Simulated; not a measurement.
Level of theory: DFT r2SCAN, scalar-relativistic, plane waves, PAW. All cells share a 500 eV cutoff and Γ-centred k meshes spaced at most 0.3 Å⁻¹ (0.19 for metals, 2π included).

All energies are static (0 K, no zero-point motion). Larger cells and other orderings weren't all tried, so the list isn't exhaustive. For metals, differences of a few meV/atom aren't resolved. No dispersion correction is applied, so the spacing between layers, chains or molecules is poorly fixed, and with it the volume and density (P Cmce). No run is spin-polarised.

22 distinct structures were compared, and only named types are asked about.

Problem. Which is lower for P, the simple cubic or the grey arsenic (A7) structure, and by how much?

Solution. The grey arsenic (A7) structure, by 60 meV/atom. It takes 16.1 Å³/atom against 14.5.

Problem. Which is lower for P, the grey arsenic (A7) or the black phosphorus structure, and by how much?

Solution. The black phosphorus structure, by 85 meV/atom. It takes 20.7 Å³/atom against 16.1.

Problem. Which is lower for P, the black phosphorus or the simple cubic structure, and by how much?

Solution. The black phosphorus structure, by 145 meV/atom. It takes 20.7 Å³/atom against 14.5.

Run times: 32 of the runs behind this (r2SCAN cell relaxation) took 12 s to 11 min of wall time each (median 82 s), on 1 to 4 threads of various AMD EPYC, Arm Neoverse and Intel Xeon processors (where recorded). Some hosts were shared, and the program was a development build.
